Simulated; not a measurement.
Sn2S3: gradients before and after relaxing the atoms

Start: a structure deposited in the COD.

Space group Pnma (No. 62); a = 8.8640, b = 3.7470, c = 14.0200 Å.

```
site  Wyckoff  site symmetry       x       y       z
 Sn1       4c            .m.  0.1656  0.2500  0.9482
 Sn5       4c            .m.  0.4852  0.7500  0.8304
  S9       4c            .m.  0.2861  0.2500  0.7872
 S13       4c            .m.  0.9789  0.7500  0.8944
 S17       4c            .m.  0.3394  0.7500  0.0028
```

One atom of each set is listed.

Computed with an electronic-structure code: DFT, PBE, plane waves and PAW, scalar-relativistic, 420 eV cutoff, Γ-centred 4×9×3 k-points, Fermi–Dirac smearing 0.02 eV.

The largest force at the start is 0.43 eV/Å. Relaxing the ions at fixed cell moves them by 0.052 Å at most (atom 17, S) and 0.038 Å rms. End positions:

Sn1 (0.1663, 0.2500, 0.9478)
Sn5 (0.4902, 0.7500, 0.8303)
S9 (0.2891, 0.2500, 0.7857)
S13 (0.9806, 0.7500, 0.8919)
S17 (0.3426, 0.7500, 0.0059)

```json
{"site": "Sn1", "moved (Å)": "0.009", "first shell before": "6 S at 2.50–2.61 Å", "first shell after": "6 S at 2.52–2.61 Å", "V_zz before (10²¹ V/m²)": "-4.16", "η before": "0.62"}
{"site": "Sn5", "moved (Å)": "0.044", "first shell before": "3 S at 2.64–2.74 Å; also 1 S at 3.15 Å", "first shell after": "3 S at 2.66–2.79 Å; also 3 S at 3.12–3.31 Å", "V_zz before (10²¹ V/m²)": "-12.99", "η before": "0.65"}
{"site": "S9", "moved (Å)": "0.034", "first shell before": "3 Sn at 2.50–2.64 Å", "first shell after": "3 Sn at 2.52–2.66 Å", "V_zz before (10²¹ V/m²)": "5.44", "η before": "0.22"}
{"site": "S13", "moved (Å)": "0.039", "first shell before": "3 Sn at 2.55–2.61 Å; also 1 Sn at 3.15 Å", "first shell after": "4 Sn at 2.60–3.12 Å", "V_zz before (10²¹ V/m²)": "-4.54", "η before": "0.50"}
{"site": "S17", "moved (Å)": "0.052", "first shell before": "3 Sn at 2.54–2.74 Å", "first shell after": "3 Sn at 2.57–2.79 Å; also 2 Sn at 3.31 Å", "V_zz before (10²¹ V/m²)": "5.49", "η before": "0.97"}
```

(1) What are V_zz and η after the relaxation?

## Answers

(1) 

```json
{"site": "Sn1", "V_zz after": "-2.77", "η after": "0.73", "change of V_zz": "+1.39"}
{"site": "Sn5", "V_zz after": "-12.22", "η after": "0.73", "change of V_zz": "+0.77"}
{"site": "S9", "V_zz after": "5.27", "η after": "0.05", "change of V_zz": "-0.17"}
{"site": "S13", "V_zz after": "-3.75", "η after": "0.31", "change of V_zz": "+0.79"}
{"site": "S17", "V_zz after": "-5.61", "η after": "0.90", "change of V_zz": "–"}
```

The largest change of V_zz along a kept axis is on Sn1, from -4.16 to -2.77. In per cent, |V_zz| changes by -33 to -6 on Sn, -18 to -3 on S (all sites that start above 0.5, bar those whose gradient vanishes or changes sign or whose main axis turns by over 40°). Where |V_zz| stays above 0.1 and the axes keep their order, η moves most on S13, from 0.50 to 0.31. On S17 the largest principal value lies along another axis in the second run, so the two V_zz can't be compared directly.

Without spin–orbit coupling (the program notes it for Sn) the gradients can shift by some per cent, and by up to a factor of two, as the program warns.

Cost: of two timed runs behind this (inputs of 20 atoms), the shorter took 43 s of wall time and the longer 2.9 min, on 4 threads of Arm Neoverse V1. Launch command: `dft run input.yaml --threads 4 --pin off --max-ram 8192MiB --backend cpu --events-out ev --progress --plain --runs-dir out`. The hosts were shared, and the program was a development build.
